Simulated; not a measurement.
Space group I4/mcm (No. 140). a = 5.049 Å, b = 5.049 Å, c = 4.231 Å, α = 90.00°, β = 90.00°, γ = 90.00°
```csv
atom,site,symmetry,x,y,z
Fe,8h,m.2m,0.6667,0.1667,0.0000
B,4a,422,0.0000,0.0000,0.7500
```

Equation of state of this Fe$_{2}$B structure (not necessarily the ground state), with shape and atoms relaxed at each volume where symmetry leaves them free. It has no gap at any of these volumes. Computed with DFT PBE, scalar-relativistic, plane waves, PAW.

Cutoff 420 eV; k points 12×12×12 on the computed 6-atom cell (Γ-centred); Gaussian smearing, width 0.10 eV; collinear spin.

```json
{"V (Å³/atom)": "7.910", "E − E(largest V) (meV/atom)": "59.14", "P (GPa)": "37.28"}
{"V (Å³/atom)": "8.180", "E − E(largest V) (meV/atom)": "6.36", "P (GPa)": "25.40"}
{"V (Å³/atom)": "8.449", "E − E(largest V) (meV/atom)": "-27.79", "P (GPa)": "15.54"}
{"V (Å³/atom)": "8.719", "E − E(largest V) (meV/atom)": "-46.88", "P (GPa)": "7.23"}
{"V (Å³/atom)": "8.988", "E − E(largest V) (meV/atom)": "-52.92", "P (GPa)": "-0.01"}
{"V (Å³/atom)": "9.258", "E − E(largest V) (meV/atom)": "-47.60", "P (GPa)": "-6.21"}
{"V (Å³/atom)": "9.528", "E − E(largest V) (meV/atom)": "-32.66", "P (GPa)": "-11.50"}
{"V (Å³/atom)": "9.887", "E − E(largest V) (meV/atom)": "0.00", "P (GPa)": "-17.26"}
```

Problem. Fit a third-order Birch–Murnaghan equation to E(V).

Solution. V0 = 8.99 Å³/atom, B0 = 222 GPa, B0' = 4.2.

Only parallel moments were tried here.

Wall-clock times with 6 atoms in the input, where recorded: PBE fixed-volume relaxation (7 runs), 96 s to 2.5 min each; PBE cell relaxation, 2.3 min. They ran on 2 threads of Arm Neoverse V2. Launch command: `dft run input.yaml --threads 2 --pin off --max-ram 5120MiB --backend cpu --events-out ev --progress --plain --runs-dir out`. This isn't a like-for-like benchmark. The hosts were shared, and the program was a development build.
